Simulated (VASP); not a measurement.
Write the native input for VASP 6.6.1 that does the following.

- Task: relaxation of cell and atoms
- Functional: PBEsol
- Potentials or basis: VASP PAW PBE potentials, release 64 (Y_sv, Sb)
- Cutoff: 600 eV
- k mesh: 10 × 10 × 10
- Occupations: methfessel-paxton, width 0.1 eV
- Spin: no spin polarisation
- Further INCAR settings: ALGO = Normal; EDIFF = 1e-07; IBRION = 2; EDIFFG = -0.005; NSW = 90; ISIF = 3

The structure of YSb lies in POSCAR:

```
YSb                                     
1.0
   -0.0000000000      3.0591379005      3.0591379005
    3.0591379005      0.0000000000      3.0591379005
    3.0591379005      3.0591379005     -0.0000000000
  Y               Sb            
     1     1
Direct
     0.5000000000000000    0.5000000000000000    0.5000000000000000
     0.0000000000000000    0.0000000000000000    0.0000000000000000
```

These files were run (other wordings do the same):

INCAR

```
PREC = Accurate
ENCUT = 600
EDIFF = 1E-7
ISMEAR = 1
SIGMA = 0.1
LREAL = False
LASPH = True
NELM = 80
ALGO = Normal
ISIF = 3
LWAVE = False
LCHARG = False
GGA = PS
IBRION = 2
NSW = 90
EDIFFG = -0.005
```

KPOINTS

```
regular mesh
0
Gamma
  10 10 10
```

Potentials or basis: VASP PAW PBE potentials, release 64 (Y_sv, Sb).

Run with:

```console
$ cat potpaw_PBE.64/Y_sv/POTCAR potpaw_PBE.64/Sb/POTCAR > POTCAR
$ mpirun -np 1 vasp_std > vasp.out
```

Results of the run:

```yaml
Pressure_after_relaxing: 0.0 GPa
Band_gap_on_the_k_mesh: none (metal or under the smearing width)
```

Caveat: the relaxation stopped at its first step, so nothing moved; the PAW data sets were made with another functional, which shifts forces and pressure a little.

It took 25 s on 1 thread of Intel(R) Xeon(R) 6975P-C (Granite Rapids) (shared host), peak memory 0.25 GiB.
